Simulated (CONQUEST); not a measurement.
Write the native input for CONQUEST 1.3 that does the following.

* Task: single point
* Functional: PBE
* Potentials or basis: PseudoDojo NC PBE, SZP, grid cutoff 120 Ha
* k mesh: 6 × 6 × 4
* Occupations: fermi-dirac, width 0.05 eV
* Spin: no spin polarisation
* Solver: diagonalisation
* SCF tolerance: 1e-06

Si:

```
Si
1.0
     3.84928    0.00000    0.00000
     0.00000    3.84928    0.00000
     0.00000    0.00000    5.44370
Si
4
Direct
  0.00000 0.00000 0.50000
  0.50000 0.50000 0.00000
  0.00000 0.50000 0.25000
  0.50000 0.00000 0.75000
```

One way to write it, as run:

Conquest_input

```
IO.Title Si
IO.Coordinates coords.dat
IO.FractionalAtomicCoords T
IO.Iprint 2
IO.Iprint_init 1
General.NumberOfSpecies 1
General.PseudopotentialType hamann
AtomMove.TypeOfRun static
AtomMove.FullStress T
Grid.GridCutoff 120
DM.SolutionMethod diagon
Diag.MPMesh T
Diag.GammaCentred T
Diag.MPMeshX 6
Diag.MPMeshY 6
Diag.MPMeshZ 4
Diag.kT 0.00183747
minE.SCTolerance 1e-6
SC.MaxIters 100
IO.AtomChargeOutput T
%block ChemicalSpeciesLabel
1 28.090 Si
%endblock
```

coords.dat

```
    7.2740828284     0.0000000000     0.0000000000
    0.0000000000     7.2740828284     0.0000000000
    0.0000000000     0.0000000000    10.2871065889
4
  0.0000000000   0.0000000000   0.5000000000 1 T T T
  0.5000000000   0.5000000000   0.0000000000 1 T T T
  0.0000000000   0.5000000000   0.2500000000 1 T T T
  0.5000000000   0.0000000000   0.7500000000 1 T T T
```

Potentials or basis: PseudoDojo NC PBE, SZP, grid cutoff 120 Ha.

Run with:

```console
$ Conquest
```

Results of the run:

```
Pressure               : 6.7 GPa
Band gap on the k mesh : 0.74 eV
```

Caveat: the atomic basis is small; the basis of atomic orbitals isn't converged, which shifts pressures, moduli and gaps; the run breaks the cell's symmetry a little.

Wall time 17 s on 1 thread of Intel(R) Xeon(R) Platinum 8375C CPU @ 2.90GHz (Ice Lake), with other jobs on the host, peak memory 0.37 GiB.
